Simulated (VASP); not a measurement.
Write the native input for VASP 6.6.1 that does the following.

```yaml
Task: single point
Functional: PBEsol
Potentials_or_basis: VASP PAW PBE potentials, release 64 (Al, Cu)
Cutoff: 520 eV
k_mesh: 14 × 14 × 14
Occupations: gaussian, width 0.1 eV
Spin: no spin polarisation
Dipole_correction: no
Further_INCAR_settings: ALGO = Normal; EDIFF = 1e-06; NBANDS = 14
```

The structure of AlCu lies in POSCAR:

```
AlCu
1.0
    2.9667545577      0.0000000000      0.0000000000
    0.0000000000      2.9667545577      0.0000000000
    0.0000000000      0.0000000000      2.9667545577
Al Cu
1 1
Direct
    0.0000000000      0.0000000000      0.0000000000
    0.5000000000      0.5000000000      0.5000000000
```

The cell comes from a database or a generator and needn't be the stable form of this composition.

The cell isn't the ideal one: strained and moved within the space group.

These files were run (other wordings do the same):

INCAR

```
SYSTEM = AlCu
PREC = Accurate
ENCUT = 520
EDIFF = 1E-6
ISMEAR = 0
SIGMA = 0.1
LREAL = .FALSE.
LASPH = .TRUE.
NELM = 60
ALGO = Normal
ISIF = 2
LWAVE = .FALSE.
LCHARG = .FALSE.
GGA = PS
NBANDS = 14
```

KPOINTS

```
Automatic mesh
0
G
  14 14 14
  0 0 0
```

Potentials or basis: VASP PAW PBE potentials, release 64 (Al, Cu).

Run with:

```bash
$ cat potpaw_PBE.64/Al/POTCAR potpaw_PBE.64/Cu/POTCAR > POTCAR
$ mpirun -np 1 vasp_std > vasp.out
```

Results of the run:

* Pressure: -0.6 GPa
* Band gap on the k mesh: none (metal or under the smearing width)

Caveat: the PAW data sets were made with another functional, which shifts forces and pressure a little.

Run time: 21 s on 1 thread of AMD EPYC 9R45 96-Core Processor (Zen 5) (shared host), peak memory 0.14 GiB.
